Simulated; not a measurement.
## Equation of state of TbS under PBEsol

```cif
data_structure
_symmetry_space_group_name_H-M 'Fm-3m'
_symmetry_Int_Tables_number 225
_cell_length_a 5.5160
_cell_length_b 5.5160
_cell_length_c 5.5160
_cell_angle_alpha 90.000
_cell_angle_beta 90.000
_cell_angle_gamma 90.000
_cell_volume 167.83
loop_
_atom_site_label
_atom_site_type_symbol
_atom_site_symmetry_multiplicity
_atom_site_Wyckoff_symbol
_atom_site_fract_x
_atom_site_fract_y
_atom_site_fract_z
_atom_site_occupancy
Tb1 Tb 4 a 0.00000 0.00000 0.00000 1
S1 S 4 b 0.50000 0.00000 0.00000 1
```

The cell was scaled at fixed shape and fractions and run with an electronic-structure code, all-electron LAPW, scalar-relativistic; PBEsol, k mesh 8 × 8 × 8 on the cell of 2 atoms, fermi-dirac occupations of 0.05 eV, collinear spin, ferromagnetic start, no spin-orbit coupling. Energies are those that the program minimises, any entropy of the smearing included. The magnetic state is the one that the start led to, which needn't be the lowest. Plain semilocal runs treat an open f shell poorly.

| V (Å³/atom) | energy over the lowest row (meV/atom) |
| --- | --- |
| 19.7202 | 11.89 |
| 20.1397 | 3.45 |
| 20.5593 | 0.00 |
| 20.9789 | 1.17 |
| 21.3985 | 6.49 |
| 21.8181 | ? |
| 22.2376 | 27.82 |

Task: Fit the third-order Birch-Murnaghan form, give V0, B0 and B′, and predict the energy left open.

Result: With y = (V0/V)^(2/3), E = E0 + (9 V0 B0/16) [(y - 1)³ B′ + (y - 1)² (6 - 4y)]. Least squares through the rows shown give V0 = 20.6560 Å³/atom, E0 = -0.10 meV, B0 = 83.81 GPa (1 eV/Å³ = 160.218 GPa) and B′ = 4.11, with a largest miss of 0.03 meV. At V = 21.8181 the form with these constants gives 15.48 meV; the run gave 15.50 meV an atom.

The PBEsol equation of state behind this (2 atoms in its input) took 15 min on 2 threads of Intel Xeon Platinum 8259CL (Skylake/Cascade Lake). The host was shared, and the program was a development build.
